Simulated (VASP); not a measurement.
**GaAs: phonons with LDA**

GaAs:

```
Ga As
1.0
     3.99359    0.00000    0.00000
    -1.99680    3.45855    0.00000
     0.00000    0.00000    6.58611
Ga As
2 2
Direct
  0.33333 0.66667 0.99998
  0.66667 0.33333 0.49998
  0.33333 0.66667 0.37402
  0.66667 0.33333 0.87402
```

Measurements of this composition are mostly on another form, of space group No. 216.

```json
{"Program": "VASP 6.6.1", "Task": "phonons", "Functional": "LDA", "Potentials or basis": "VASP PAW LDA potentials, release 64 (Ga_d, As)", "Cutoff": "600 eV", "k mesh": "9 × 9 × 5", "Occupations": "gaussian, width 0.02 eV", "Spin": "no spin polarisation", "Further INCAR settings": "ALGO = Normal; EDIFF = 1e-08; IBRION = 6; POTIM = 0.015; NSW = 1"}
```

```
Relaxed volume                                          : 22.06 Å³/atom
Relaxed cell                                            : a = 3.953 Å, b = 3.953 Å, c = 6.519 Å, α = 90.00°, β = 90.00°, γ = 120.00°
Space group after relaxing (to 0.05 Å)                  : P6_3mc (No. 186)
Highest phonon frequency at Γ, LO-TO splitting left out : 270 cm⁻¹
```

Step by step:
```csv
step,energy change (eV),largest force (eV/Å),pressure (GPa),volume (Å³)
1,0.0000,0.0006,-2.11,90.97
2,-0.0148,0.0126,1.01,87.08
3,-0.0184,0.0083,-0.01,88.24
4,-0.0184,0.0085,0.05,88.19
5,-0.0184,0.0007,-0.03,88.28
6,-0.0184,0.0035,0.00,88.25
7,-0.0184,0.0028,-0.02,88.25
8,-0.0184,0.0033,-0.01,88.25
9,-0.0184,0.0011,0.00,88.25
```

Final structure:
```
CELL_PARAMETERS angstrom
3.95350 0.00000 0.00000
-1.97675 3.42383 0.00000
0.00000 0.00000 6.51923
ATOMIC_POSITIONS crystal
Ga 0.33333 0.66667 0.00005
Ga 0.66667 0.33333 0.50005
As 0.33333 0.66667 0.37395
As 0.66667 0.33333 0.87395
```

Phonon frequencies in cm⁻¹ (negative: imaginary):
```csv
q point,frequencies
"(0.000, 0.000, 0.000)",0 0 0 55 55 207 239 259 259 268 270 270
```

It took 26 min on 1 thread of Intel(R) Xeon(R) Platinum 8259CL CPU @ 2.50GHz (Skylake/Cascade Lake), with other jobs on the host, peak memory 0.76 GiB.
